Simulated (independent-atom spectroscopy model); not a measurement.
**Neutron scattering length density of LiV₂O₅**

Material: LiV₂O₅, density 3.127 g/cm³ (from a cell in the Crystallography Open Database). Computed from tabulated neutron scattering lengths and cross sections; absorption goes as the wavelength, and magnetic scattering is left out.

Wavelength 2.5 Å.

```
Scattering length density                                : 2.62 × 10⁻⁶ Å⁻²
Critical q                                               : 0.0115 Å⁻¹
Absorption coefficient                                   : 1.12 cm⁻¹
Incoherent coefficient                                   : 0.111 cm⁻¹
N × coherent cross section (no crystal structure)        : 0.216 cm⁻¹
1/e length, absorption and incoherent                    : 8.14 mm
X-ray scattering length density at Cu Kα (rₑNΣf₁, Henke) : 25.1 × 10⁻⁶ Å⁻²
```
